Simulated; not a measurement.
**What DFT gives for Cs2GeF6**

```
Ge Cs F
1.0
     0.00000    4.47745    4.47745
     4.47745    0.00000    4.47745
     4.47745    4.47745    0.00000
Ge Cs F
1 2 6
Cartesian
  0.0000 0.0000 0.0000
  2.2387 2.2387 2.2387
  6.7162 6.7162 6.7162
  1.7910 4.4774 4.4774
  4.4774 1.7910 4.4774
  7.1639 4.4774 4.4774
  4.4774 7.1639 4.4774
  4.4774 4.4774 1.7910
  4.4774 4.4774 7.1639
```

Method: r2SCAN, no spin polarisation; PAW, plane waves to 500 eV, 5×5×5 Γ-centred mesh, gaussian occupations (width 0.2848 eV), atoms fixed.

Q: Which atom feels the largest force, and which way?

A: The largest is on F9 (and as large on other atoms): 0.42 eV/Å, components (0.00, 0.00, -0.42). It makes 180° with the line to a nearest neighbour, Ge1 at 1.79 Å, pointing away from it.

Q: Is it stable against the elements?

A: -3.02 eV an atom against the elements' usual phases (free molecules for gases, crystals otherwise, with no correction for O₂ or N₂), so it is bound against them; other compounds may still compete. Relaxing would lower it.

Q: Give the Bader charges.

A: Bader charges in e: Cs +0.94, Ge +2.80, F -0.78. In the mean Ge gives up most and F takes most.

Q: What does the stress say?

A: The pressure is 1.5 GPa (compression positive), so with the atoms held at these fractions the cell would first expand.

Q: Describe some of the short contacts.

A: Ge–F at 1.79 Å: least valence density 0.88 e/Å³ and ELF 0.34 there. Cs–F at 3.20 Å: least valence density 0.07 e/Å³ and ELF 0.02 there, a closed-shell (ionic or weak) contact. These are pseudo-fields; inside the PAW spheres they differ from the all-electron ones.

Q: Is there a gap, and of what kind?

A: The gap is 7.54 eV, direct at the points sampled. A semilocal functional usually gives too small a gap.

Q: Which orbitals make up the band edges?

A: Within 0.7 eV of the edges, the states project mainly on F p (96 %) below the gap and on Cs s (50 %), Ge s (18 %) and F p (14 %) above it.

Origin: a database entry at a rescaled volume. Caveats: the exchange-correlation potential is rough where the density is thin; wide smearing.

The run behind this (9 atoms in its input) took 62 s on one thread (processor not recorded). The program was a development build.
